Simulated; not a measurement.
Debugging a check of forces and pressure against finite differences of TiSe₂ (distorted cell) (Python API).

`fdcheck_tise2.py`:
```python
# -*- coding: utf-8 -*-
'''Forces and pressure of TiSe2 against finite differences of the energy with displaced atoms.'''

import logging
import sys

import dft as az
import numpy as np

logging.basicConfig(stream=sys.stdout, format='%(levelname)s %(message)s')
logger = logging.getLogger('dft_job')
logger.setLevel(logging.INFO)

FILLING = 'fixed'
FUNCTIONAL = 'pbe'
DISPERSION = 'd3bjatm'
CUTOFF_EV = 540
KMESH = (4, 4, 2)
TOLERANCE = 1e-09

VECTORS = np.array([
    [3.51791, 0.02528, 0.06396],
    [-1.73706, 3.05179, -0.05075],
    [0.1086, -0.03681, 6.00041],
])
SITES = [
    ('Ti', (0.00117, 0.99704, 0.00367)),
    ('Se', (0.33622, 0.67045, 0.25189)),
    ('Se', (0.67096, 0.336, 0.74939)),
]


def on_lattice(cell):
    crystal = az.Crystal(lattice=az.Lattice.of(cell))
    for symbol, position in SITES:
        crystal = crystal.atom(symbol, position)
    return crystal


def main():
    def solve(crystal):
        return (
            crystal.calculation()
            .occupations(FILLING)
            .functional(FUNCTIONAL, dispersion=DISPERSION)
            .basis(CUTOFF_EV, xc_grid=2)
            .kpoints(*KMESH)
            .scf(tolerance=TOLERANCE)
            .forces()
            .stress()
            .run(threads=1)
        ).report


    centre = solve(on_lattice(VECTORS))
    start = on_lattice(VECTORS)
    # central difference: F = -(E(+h) - E(-h)) / 2h
    logger.info(f'force on atom 0 along x: analytic {centre["forces_ev_ang"][0][0]:.4f} eV/A')
    for h in (0.004, 0.016):
        shift = np.eye(3)[0] * h @ np.linalg.inv(VECTORS)
        plus, minus = (solve(start.move(0, to=np.array(SITES[0][1]) + sign * shift))['lagrangian_ev'] for sign in (1, -1))
        logger.info(f'  step {h} A: numerical {-(plus - minus) / (2 * h):.4f} eV/A')
    # P = -dF/dV; the difference feels the change of the plane-wave count with the cell
    volume = abs(np.linalg.det(VECTORS))
    larger, smaller = (solve(on_lattice(VECTORS * (1 + sign * 0.005) ** (1 / 3)))['lagrangian_ev'] for sign in (1, -1))
    numerical = -(larger - smaller) / (0.01 * volume) * 160.21766
    logger.info(f'pressure: analytic {np.trace(centre["stress_gpa"]) / 3:.3f}, numerical {numerical:.3f} GPa')


if __name__ == '__main__':
    main()
```

```console
$ python fdcheck_tise2.py
DeckWarning: output.stress: scf.convergence.dr2_threshold = 1e-9 eV is looser than the 3e-10 eV advised for a printed stress (1e-10 eV for each atom of the cell: 3). What an SCF threshold leaves in a stress goes as its square root, and in the free energy as the threshold itself, and one threshold admits the most on a small cell: of the crystals measured, under no hybrid functional and no lock of the moments, on runs that ended without the residual-converged pass, on stresses that held no [...]
RunWarning: iter 1: σ=0 fill of 22 bands saw a band overlap (occupied 10.1507 eV > unoccupied 9.5865 eV) — on an unconverged iterate often a transient of an unconverged empty band; one that stands at the close is told there (band_overlap_at_count); if the run fails to converge, the spectrum is likely genuinely metallic at σ=0 — use a smearing of finite width or the tetrahedron method (which not every kind of run takes: see the entry of scf.occupations.method in the input reference), with at [...]
RunWarning: the bands overlap at the fill by count (22 filled at each k-point of a channel): the highest filled level, 10.129041 eV at k-index 0, stands 0.5997 eV over the lowest empty one, 9.529384 eV at k-index 15, so that a fill of the lowest levels lies lower and no gap is reported. A metal, or a carrier in a host's bands, wants a smearing of finite width or the tetrahedron method (`scf.occupations.method`). A defect's level that its images broaden is meant whole, and this fill is then the [...]
INFO force on atom 0 along x: analytic -0.0350 eV/A
INFO   step 0.004 A: numerical -0.0330 eV/A
INFO   step 0.016 A: numerical -0.0046 eV/A
INFO pressure: analytic 1.390, numerical 1.392 GPa
```
(Warnings from the package without file and line, shortened, repeats left out.)

No error stopped it. What is wrong with the input all the same?

The fault: fixed occupations, though the bands overlap at this level of theory. The correction:

```diff
--- before
+++ after
@@ -13,3 +13,4 @@
 
-FILLING = 'fixed'
+FILLING = 'fermi_dirac'
+WIDTH_EV = 0.1
 FUNCTIONAL = 'pbe'
@@ -43,3 +44,3 @@
             crystal.calculation()
-            .occupations(FILLING)
+            .occupations(FILLING, width=WIDTH_EV)
             .functional(FUNCTIONAL, dispersion=DISPERSION)
```

The mended script runs so:

```console
$ python fdcheck_tise2.py
DeckWarning: output.stress: scf.convergence.dr2_threshold = 1e-9 eV is looser than the 3e-10 eV advised for a printed stress (1e-10 eV for each atom of the cell: 3). What an SCF threshold leaves in a [...]
INFO force on atom 0 along x: analytic 0.0191 eV/A
INFO   step 0.004 A: numerical 0.0191 eV/A
INFO   step 0.016 A: numerical 0.0192 eV/A
INFO pressure: analytic 0.480, numerical 0.482 GPa
```
(Warnings from the package without file and line, shortened.)

Reading the output:
- Dispersion corrections can be off by several per cent in the lattices of metals, and by several GPa in the pressure at a fixed cell.
- For a metal this mesh is far too coarse, so the numbers only illustrate the procedure.
- Pressure is positive in compression.
- The cell is a database structure, distorted on purpose.
- The central difference errs as the square of the step, so the shorter step is the fairer test; what remains comes from the finite grid and the SCF threshold.
- Timing: 21 s on 1 thread of Arm Neoverse V2 (shared host), peak memory 0.4 GiB.
